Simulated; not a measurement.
## NaGa4: levels along high-symmetry lines

```
Na Ga
1.0
    -2.11150    2.11150    5.59500
     2.11150   -2.11150    5.59500
     2.11150    2.11150   -5.59500
Na Ga
1 4
Direct
  0.00000 0.00000 0.00000
  0.38100 0.38100 0.00000
  0.61900 0.61900 0.00000
  0.75000 0.25000 0.50000
  0.25000 0.75000 0.50000
```

Atom numbers follow the list: Na1, Ga2, Ga3, Ga4, Ga5.

The cell comes from COD entry 2106081, which wasn't checked; take it as a given geometry.

The calculation used an electronic-structure code, DFT, PBE, all-electron LAPW, scalar-relativistic.

Sampling and basis: a Γ-centred 9×9×11 k mesh, Fermi–Dirac smearing of 0.05 eV, basis error target 0.5 meV/atom, no spin polarisation; this mesh doesn't keep the crystal's whole symmetry, which leaves small spurious terms.

Points in fractions of the reciprocal vectors of this cell: Γ (0, 0, 0), X (0, 0, 0.5), P (0.25, 0.25, 0.25), N (0, 0.5, 0), M (0.5, 0.5, -0.5), S (0.286, 0.714, -0.286), S0 (-0.286, 0.286, 0.286). The path joins them by straight lines in the order Γ–X–P–N–Γ–M–S–S0–Γ; legs that retrace an earlier one aren't tabulated. Energies are in eV from the Fermi level.

**Question.** Is there a gap?

**Answer.** none: with an odd electron count and no spin polarisation the bands can't all be full, a metal in this set-up (spin order or a larger cell could open a gap).

**Question.** List the levels between -14 and 6 eV at the symmetry points.

**Answer.** 
Γ: -10.63, -5.63, -4.33, -1.93, -1.77 (×2), 1.24 (×2), 1.52, 2.40, 3.41
X: -6.96, -6.29, -6.07, -6.06, -2.68, -2.40, -1.06, 0.79, 1.86, 2.30
P: -6.96, -6.18 (×2), -6.09, -2.62, -1.85 (×2), 0.36, 3.39 (×2), 3.65, 4.36
N: -8.60, -8.24, -4.87, -3.71, -0.35, -0.14, 0.36, 0.90, 1.42, 2.07, 4.51, 5.74, 5.76
M: -10.27, -7.64, -2.10 (×2), -2.05, -0.09, 1.19, 1.23, 2.89 (×2), 3.49, 4.93 (×2), 5.70
S: -8.73, -8.12, -5.45, -2.44, -1.04, -0.61, 0.70, 0.95, 2.14, 3.14, 3.49, 4.60, 5.86
S0: -8.73, -8.12, -5.45, -2.44, -1.04, -0.61, 0.70, 0.95, 2.14, 3.14, 3.49, 4.60, 5.86

Timing: the run behind this (5 atoms in its input) took 3.3 min of wall time on 2 threads (processor not recorded). The program was a development build.
